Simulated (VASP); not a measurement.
# SrTe: single point with PBE

The system is SrTe.

```xyz
2
Lattice="0.0000 3.3558 3.3558 3.3558 0.0000 3.3558 3.3558 3.3558 0.0000" Properties=species:S:1:pos:R:3 pbc="T T T"
Sr    0.0000    0.0000    0.0000
Te    3.4020    3.4020    3.4020
```

The cell comes from a database or a generator and needn't be the stable form of this composition.

The cell isn't the ideal one: atom 2 (Te) moved by [0.046188, 0.046188, 0.046188] A.

```json
{
 "Program": "VASP 6.6.1",
 "Task": "single point",
 "Functional": "PBE",
 "Potentials or basis": "VASP PAW PBE potentials, release 64 (Sr_sv, Te)",
 "Cutoff": "520 eV",
 "k mesh": "7 × 7 × 7",
 "Occupations": "fermi-dirac, width 0.01 eV",
 "Spin": "no spin polarisation",
 "Dipole correction": "no",
 "Further INCAR settings": "ALGO = Fast; EDIFF = 1e-06; NBANDS = 15"
}
```

The pressure is 0.2 GPa, the largest force is 0.192 eV/Å and the band gap on the k mesh is 1.82 eV, indirect (least direct gap 2.53 eV).

Forces on the atoms (eV/Å):
```
Sr   0.111  0.111  0.111
Te  -0.111 -0.111 -0.111
```

Levels at points of the mesh, in eV from the valence-band top:
```tsv
k point	band 5	band 6	band 7	band 8	band 9	band 10	band 11	band 12
(0.00, 0.00, 0.00)	-9.90	0.00	0.00	0.00	2.76	3.30	3.30	3.32
```

Wall time 35 s on 1 thread of Intel(R) Xeon(R) Platinum 8488C (Sapphire Rapids), on a shared host, peak memory 0.23 GiB.

Caveat: spin-orbit coupling is left out, which moves the levels of the heavy elements; an odd mesh through Γ misses points on the zone boundary, where band edges often lie.
